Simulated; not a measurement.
**KNbO3 (P4mm): scan of the Hubbard U, by script**

What does the Hubbard U change in KNbO3 (P4mm)? A script is to give a scan of the Hubbard U; the system is KNbO3 (P4mm).

Program: the Python package of the program. Level of theory: DFT PBE+U, plane waves, PAW. These are calculated values, not measurements.

## Step 1: Starting point

Symmetry: P4mm, No. 99, tetragonal system. Conventional cell: a = 3.996 Å, b = 3.996 Å, c = 4.063 Å, α = 90.00°, β = 90.00°, γ = 90.00°. Around K (site symmetry 4mm) lie 12 O at 2.79 to 2.91 Å. Around Nb (site symmetry 4mm) lie 6 O at 1.85 to 2.21 Å. O (site symmetry 4mm) has 2 Nb at 1.85 to 2.21 Å as nearest neighbours. O (site symmetry 2mm) has 2 Nb at 2.00 Å and 4 K at 2.79 to 2.91 Å as nearest neighbours.

knbo3.xyz, read by the script:

```xyz
5
Lattice="3.996 0.0 0.0 0.0 3.996 0.0 0.0 0.0 4.063" Properties=species:S:1:pos:R:3 pbc="T T T"
K     0.00000000    0.00000000    0.07313400
Nb    1.99800000    1.99800000    2.03150000
O     1.99800000    1.99800000    0.17877200
O     1.99800000    0.00000000    2.19402000
O     0.00000000    1.99800000    2.19402000
```

## Step 2: The code

Input file run_plus_u.py:

```python
import warnings

import dft as az
import numpy as np

KMESH = (6, 6, 6)
OCCUPATIONS = "fixed"


def count_gap(report):
    # lowest empty less highest filled band, counting bands; zero where they overlap
    return max(report.get("gap_by_band_count_ev") or 0.0, 0.0)

warnings.simplefilter("ignore", az.DeckWarning)

crystal = az.Crystal.from_extxyz("knbo3.xyz")

model = (
    crystal.calculation()
    .functional(az.Functional.PBE)
    .kpoints(*KMESH)
    .occupations(OCCUPATIONS)
    .band_table()
)
rows = []
for u in [1.0, 3.0, 5.0, 7.0]:
    rep = model.hubbard("Nb", "d", u_eff=u).run(threads=1, backend="cpu").report
    shell = rep["hubbard"]["n_scf"]
    rows.append((u, count_gap(rep), sum(shell) / len(shell), rep["n_iterations"]))
print("      U_eff eV  gap by band count eV  Nb d occupation (projector)      iterations")
for row in rows:
    print(f"{str(row[0]):>14s}  {row[1]:20.3f}  {row[2]:27.4f}  {row[3]:14d}")
```

## Step 3: The calls as engine input

The engine receives this input (first run):

```yaml
crystal:
  lattice:
    - [3.996, 0.0, 0.0]
    - [0.0, 3.996, 0.0]
    - [0.0, 0.0, 4.063]
  atoms:
    - { symbol: K, position: [0.0, 0.0, 0.018000000000000002] }
    - { symbol: Nb, position: [0.5, 0.5, 0.5] }
    - { symbol: O, position: [0.5, 0.5, 0.044] }
    - { symbol: O, position: [0.5, 0.0, 0.54] }
    - { symbol: O, position: [0.0, 0.5, 0.54] }
kpoints:
  mp_grid:
    grid: [6, 6, 6]
hamiltonian:
  xc: pbe
  hubbard:
    - { species: Nb, l: d, u_eff: 1.0 }
scf:
  occupations:
    method: fixed
output:
  eigenvalues: true
```

## Step 4: Launch

Started as:

```sh
$ python run_plus_u.py
```

Output:

```text
      U_eff eV  gap by band count eV  Nb d occupation (projector)      iterations
           1.0                 1.685                       3.1457               9
           3.0                 1.895                       3.0657               9
           5.0                 2.144                       2.9785               9
           7.0                 2.439                       2.8833               9
```

It took 31 s on 1 thread of Arm Neoverse V2, shared host; peak memory 0.45 GiB.

## Step 5: What changed from run to run

The engine's inputs for the other runs:

Run 2, against run 1:

```diff
@@ -18 +18 @@
-    - { species: Nb, l: d, u_eff: 1.0 }
+    - { species: Nb, l: d, u_eff: 3.0 }
```

Run 3, against run 1:

```diff
@@ -18 +18 @@
-    - { species: Nb, l: d, u_eff: 1.0 }
+    - { species: Nb, l: d, u_eff: 5.0 }
```

Run 4, against run 1:

```diff
@@ -18 +18 @@
-    - { species: Nb, l: d, u_eff: 1.0 }
+    - { species: Nb, l: d, u_eff: 7.0 }
```

## Step 6: What each run gave

One row for each of the 4 runs:

| run | U (eV) | energy (eV/atom) | gap on the mesh (eV) | SCF cycles | CPU time (s) |
| --- | --- | --- | --- | --- | --- |
| 1 | 1.0 | -1559.2961 | 1.68 | 9 | 8.2 |
| 2 | 3.0 | -1558.8695 | 1.90 | 9 | 7.4 |
| 3 | 5.0 | -1558.4502 | 2.14 | 9 | 7.4 |
| 4 | 7.0 | -1558.0392 | 2.44 | 9 | 7.4 |

Totals under unlike functionals or potentials can't be compared directly.

## Step 7: Summary of results

| quantity | value |
| --- | --- |
| runs compared | 4 |
| gap on the mesh | 1.68 (U = 1.0) to 2.44 eV (U = 7.0) |

In words: From U = 1 to 7 eV the gap on the mesh goes from 1.68 eV to 2.44 eV. What to keep in mind:
- No spin polarisation was allowed.
- With fixed filling the reported Fermi level is the top filled level among the k-points of the SCF.
- Gaps and levels are Kohn-Sham values on a finite set of k-points, without spin-orbit coupling.
- Shell occupations and the effect of U depend on the projectors; a run with no .spin step is spin-unpolarised, and each U may end in a state that isn't the lowest.
